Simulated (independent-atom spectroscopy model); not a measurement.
**CsSb₂F₇: microprobe k-ratios**

Material: CsSb₂F₇, density 4.74 g/cm³ (from a DFT-relaxed cell). Simulated microprobe data: single-scattering Monte Carlo (8000 tracks, Dirac elastic cross sections, Joy-Luo stopping), k-ratios against notional pure-element standards, absorption on the way out, no fluorescence or Coster-Kronig feeding. H to Be give no line. Absorption of lines under 1 keV comes from tables that are poor there, so their k-ratios are uncertain by tens of per cent; lines near an edge of the matrix are ill-defined too.

Input settings:

```yaml
task: "epma"
elements: ["Cs", "Sb", "F"]
counts: [1, 2, 7]
density: 4.74   # g/cm^3
beam_energy: 10.0   # keV
take_off_angle: 40   # deg
```

Beam 10 keV at normal incidence, take-off angle 40°.

| line | mass share (%) | k-ratio | k / mass fraction | escaping fraction | mean depth (nm) |
| --- | --- | --- | --- | --- | --- |
| Cs Lα | 26.1 | 0.224 | 0.86 | 0.95 | 140 |
| Sb Lα | 47.8 | 0.430 | 0.90 | 0.96 | 150 |
| F Kα | 26.1 | 0.140 | 0.54 | 0.37 | 210 |

Run: 0.49 s of CPU time on 1 thread of Intel(R) Xeon(R) Processor @ 2.60GHz (shared host), peak memory 0.87 GiB. The time includes the standards where they had not yet been cached.
